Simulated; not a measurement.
# Sn2Ir: strain energy, fitted

Sn2Ir, Fm-3m, a = 6.365 Å. The structure is a COD entry; whether it is the stable form wasn't checked. The program: r2SCAN, PAW, 500 eV, Γ-centred 8×8×6 mesh on 6 atoms, Gaussian smearing 0.10 eV; no spin polarisation. Series: strain along c alone, the other axes held, atoms fixed by symmetry; x is the strain in per cent. The axes a, b, c are those of the computed cell (4.501, 4.501, 6.365 Å), along [1 1 0], [-1 1 0], [0 0 1] of the cell named above. y is the free energy over the unstrained cell, V0 = 21.487 Å³/atom.

```tsv
x (%)	y (meV/atom)
-4.5	26.76
-3.0	?
-1.5	2.76
0.0	0.00
1.5	2.67
3.0	10.12
4.5	21.86
```

**Question.** Fit y = c2 x² + c3 x³ to the other rows, turn c2 into a modulus, and predict the missing energy.

**Answer.** Least squares on the rows shown. y = 1.2010 x² − 0.026810 x³. In eV per unit strain² c2 is 12.01; this is C33 with relaxed ions (E = ½ C33 V0 ε²): 2 × 12.01 × 160.2 / (21.487) = 179 GPa. The unstrained cell keeps some stress along the strain, worth a slope of 0.04 meV/atom per %, which the form leaves out. At x = -3.0 the fit asked for gives 11.53 meV/atom. The run gave 11.51 meV/atom, so the fit is 0.02 meV/atom too high, within the rms miss on the fitted rows (0.03 meV/atom).

Spin–orbit coupling is left out, which can shift energies with elements as heavy as these.

Timing: 7 of the runs behind this (r2SCAN single point; inputs of 6 atoms) took 51 to 55 s of wall time each (median 53 s), on one thread of Arm Neoverse V1. Launch command: `dft run input.yaml --threads 1 --pin off --max-ram 2560MiB --backend cpu --events-out ev --progress --plain --runs-dir out`. The hosts were shared, so the times are rough. The program was a development build.
